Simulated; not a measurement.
The system is Te2W.

```xyz
12
Lattice="3.4960 0.0000 0.0000 0.0000 6.2820 0.0000 0.0000 0.0000 14.0700" Properties=species:S:1:pos:R:3 pbc="T T T"
W     0.0000    5.6569    7.0350
W     1.7480    0.6251    0.0000
W     1.7480    3.4011    7.2446
W     0.0000    2.8809    0.2096
Te    1.7480    5.0269    5.0652
Te    0.0000    1.2551   12.1002
Te    0.0000    5.3504    1.5575
Te    1.7480    0.9316    8.5925
Te    1.7480    2.2358    2.1823
Te    0.0000    4.0462    9.2173
Te    0.0000    1.8475    5.6772
Te    1.7480    4.4345   12.7122
```

| Property | Result |
| --- | --- |
| Program | unnamed code |
| Task | relaxation of cell and atoms |
| Functional | RPBE |
| Dispersion | D4 |
| Potentials or basis | built-in PAW |
| Cutoff | 420 eV (not typed: the program's choice for these potentials) |
| k mesh | 8 × 5 × 2 |
| Occupations | fermi-dirac, width 0.05 eV |
| Spin | no spin polarisation |

At the start: volume 25.75 Å³/atom.

Task: Where does the relaxation end?

Result: It ends after 6 steps and the volume is 23.94 Å³/atom (-7.0 %); space group Pmn2_1 (No. 31, to 0.05 Å).

The path:
| step | energy change (eV) | largest force (eV/Å) | volume (Å³) |
| --- | --- | --- | --- |
| 1 | 0.0000 | 0.3078 | 309.00 |
| 2 | -0.1762 | 0.0621 | 296.01 |
| 3 | -0.2268 | 0.0969 | 290.70 |
| 4 | -0.2344 | 0.0337 | 288.60 |
| 5 | -0.2372 | 0.0089 | 287.30 |
| 6 | -0.2327 | 0.0090 | 287.30 |

Final structure:
```yaml
crystal:
  lattice:
    - [3.47825, 0.00000, 0.00000]
    - [0.00000, 6.24176, 0.00000]
    - [0.00000, 0.00000, 13.23330]
  atoms:
    - { symbol: W, position: [0.00000, 0.89213, 0.49951] }
    - { symbol: W, position: [0.50000, 0.10787, 0.99951] }
    - { symbol: W, position: [0.50000, 0.53607, 0.51534] }
    - { symbol: W, position: [0.00000, 0.46393, 0.01534] }
    - { symbol: Te, position: [0.50000, 0.79560, 0.34917] }
    - { symbol: Te, position: [0.00000, 0.20440, 0.84917] }
    - { symbol: Te, position: [0.00000, 0.85897, 0.11564] }
    - { symbol: Te, position: [0.50000, 0.14103, 0.61564] }
    - { symbol: Te, position: [0.50000, 0.36223, 0.16578] }
    - { symbol: Te, position: [0.00000, 0.63777, 0.66578] }
    - { symbol: Te, position: [0.00000, 0.28680, 0.39876] }
    - { symbol: Te, position: [0.50000, 0.71320, 0.89876] }
```

Caveat: the plane-wave basis is chosen anew once the cell has moved, so the energies of steps on either side of that aren't comparable; the PAW data sets come from PBE, with cores solved anew for the run's functional, which leaves a small shift of forces and pressure.

Run time: the RPBE+D4 cell relaxation behind this (12 atoms in its input) took 5 min on 4 threads of Intel Xeon at 2.7 GHz, with a peak memory of 1.5 GiB. Command: `dft run input.yaml --threads 4 --pin off --max-ram 11264MiB --backend cpu --events-out ev --progress --plain --runs-dir out`. The host was shared, so the time is rough. The program was a development build.
